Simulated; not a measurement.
A plane-wave DFT run (scalar-relativistic PAW potentials unless the input names others): input and command.

```yaml
crystal:
  lattice:
    - [2.9706733088, -5.142432572, 0.0004875616]
    - [2.9706733088, 5.142432572, 0.0004875616]
    - [-1.9332701019, 0.0, 5.8834762179]
  atoms:
    - { symbol: Al, position: [0.8360256449, 0.1774768715, 0.006055181] }
    - { symbol: Al, position: [0.1691587237, 0.8443437927, 0.006055181] }
    - { symbol: Cl, position: [0.0699101584, 0.4266131517, 0.7742167148] }
    - { symbol: Cl, position: [0.5733868483, 0.9300898416, 0.2257832852] }
    - { symbol: Cl, position: [0.9300898416, 0.5733868483, 0.2257832852] }
    - { symbol: Cl, position: [0.4266131517, 0.0699101584, 0.7742167148] }
    - { symbol: Cl, position: [0.2158837114, 0.2158837114, 0.2276004151] }
    - { symbol: Cl, position: [0.7841162886, 0.7841162886, 0.7723995849] }
basis:
  ecutwfc: "22.0 Ry"
kpoints:
  mp_grid: { grid: [6, 6, 4] }
hamiltonian:
  xc: pbe
  dispersion: d3bj
scf:
  occupations: { method: gaussian, width: 0.05 }
output:
  forces: true
  eigenvalues: true
  stress: true
```

```bash
dft run input.yaml --threads 2 --pin off --max-ram 5120MiB --backend cpu --events-out ev --progress --plain --runs-dir out
```

Abridged log:
```
Warning: basis.ecutwfc = 299.32524870 eV is below the records' recommended 420 eV, and the density's cutoff is lower with it unless basis.ecutrho_ratio is high enough to keep the records' density cutoff: compare with a run at a higher cutoff
Pseudopotentials: kind: paw
Pseudopotential: Al, paw, valence charge 3, recommended cutoff 420 eV (normal)
Pseudopotential: Cl, paw, valence charge 7, recommended cutoff 420 eV (normal)
Functional definition: PBE
Crystal: 8 atoms, lattice volume = 179.767 Å³
Basis set: ecut = 299.32524870 eV, 2107 PW (Γ), exchange–correlation on 72×72×72 points (8 copies of the dense FFT grid, shifted against one another)
Bands: 32, of which v1, the nominal top of the filled ones, is band 24 counted from 1 (23 counted from 0)
Symmetry: 1 space group operations
Space group: P1 (ITA 1), of the structure as read, at distance tolerance 5.6e-5 Å
k-points: 76 of 144 (time reversal used)
Initial density: superposition of atomic densities (neutral atoms: chi_scale 0, normalization atom), corrected by the library's trained network
Initial wavefunctions: pseudopotential atomic-orbital guess
Functional: x = pbe(κ = 0.804, μ = 0.21951497), c = pbe(β = 0.06672455)
SCF iter   1: F=—  HF=-7565.548698 eV  |F-HF|=—  |Δ(HF+E_count)|=         —  Δρ=1.71e-3  dr2=1.41e-3  ethr=1.77e-3  ⟨swp⟩=8.9  Hψ=13735  notcnv=0  defer=58
SCF iter   2: F=—  HF=-7565.550165 eV  |F-HF|=—  |Δ(HF+E_count)|=   1.47e-3  Δρ=9.33e-4  dr2=9.02e-4  ethr=2.94e-6  ⟨swp⟩=2.0  Hψ=4894  notcnv=0  defer=110
SCF iter   3: F=—  HF=-7565.550577 eV  |F-HF|=—  |Δ(HF+E_count)|=   4.12e-4  Δρ=2.99e-4  dr2=8.12e-5  ethr=1.88e-6  ⟨swp⟩=2.0  Hψ=3526  notcnv=0  defer=40
automatic band count: iteration 3 solves 31 bands in place of 32: the levels show a gap, and the empty bands left out lie too high to hold charge; the band table lists the bands solved (type scf.n_extra_bands for more)
SCF iter   4: F=—  HF=-7565.550714 eV  |F-HF|=—  |Δ(HF+E_count)|=   1.37e-4  Δρ=6.92e-5  dr2=1.32e-5  ethr=1.69e-7  ⟨swp⟩=2.2  Hψ=3873  notcnv=0  defer=40
SCF iter   5: F=—  HF=-7565.550719 eV  |F-HF|=—  |Δ(HF+E_count)|=   5.17e-6  Δρ=1.89e-5  dr2=1.11e-6  ethr=2.76e-8  ⟨swp⟩=2.1  Hψ=3346  notcnv=0  defer=40
SCF iter   6: F=-7565.550720 eV  HF=-7565.550720 eV  |F-HF|=1.50e-8  |Δ(HF+E_count)|=   7.10e-7  Δρ=3.44e-6  dr2=2.47e-8  ethr=2.08e-10  ⟨swp⟩=8.5  Hψ=12105  notcnv=0
SCF 1 converged in 6 iterations: F = -7565.550720 eV  dr2 = 2.47e-8
SCF converged after 6 iterations
Free energy (F): -7565.550720 eV
Harris-Foulkes:  -7565.550720 eV  (|F-HF|=1.50e-8)
Internal energy: -7565.550720 eV  (E = F + TS)
E sigma→0 (E₀):  -7565.550720 eV
Fermi energy:    4.582227 eV
  E_disp       = -1.684088  (pairwise vdW)
--- Forces (eV/Å), atoms counted from 1 ---
  atom   1  Al    -0.20767910    -0.29980774    -0.53927911
  atom   2  Al    -0.19159402    -0.30549829    -0.53955545
  atom   3  Cl     0.03474339     0.11758739     0.18737754
  atom   4  Cl     0.02143712     0.02190288     0.07763123
  atom   5  Cl     0.07010338     0.20239363     0.27198709
  atom   6  Cl     0.02816701     0.03529626     0.05818900
  atom   7  Cl     0.14733526     0.14988632     0.28371616
  atom   8  Cl     0.09749014     0.07823967     0.19992279
--- Stress (GPa, compression-positive) ---
        0.150744       0.108787       0.081868
        0.108786       0.281292       0.150194
        0.081869       0.150193       0.176345
  P = ⅓ Tr σ = 0.2028 GPa (2.028 kbar)
```

Apart from outputs and empty bands, the input differs from a reference run on usual settings in basis.ecutwfc: 420 → "22.0 Ry". The reference, at the same geometry (not necessarily relaxed), gave pressure 0.10 GPa, largest force 0.650 eV/Å, gap on the mesh 5.10 eV. This run converged in 6 SCF iterations (reference: 6) with an energy at zero smearing 15.59 meV/atom above the reference's, pressure 0.20 GPa, largest force 0.651 eV/Å, gap on the mesh 5.10 eV. Its cutoff is looser than usual, and the result moved.

Time: 9.4 s on 2 threads of Arm Neoverse V2, with other jobs on the host, peak memory 0.44 GiB.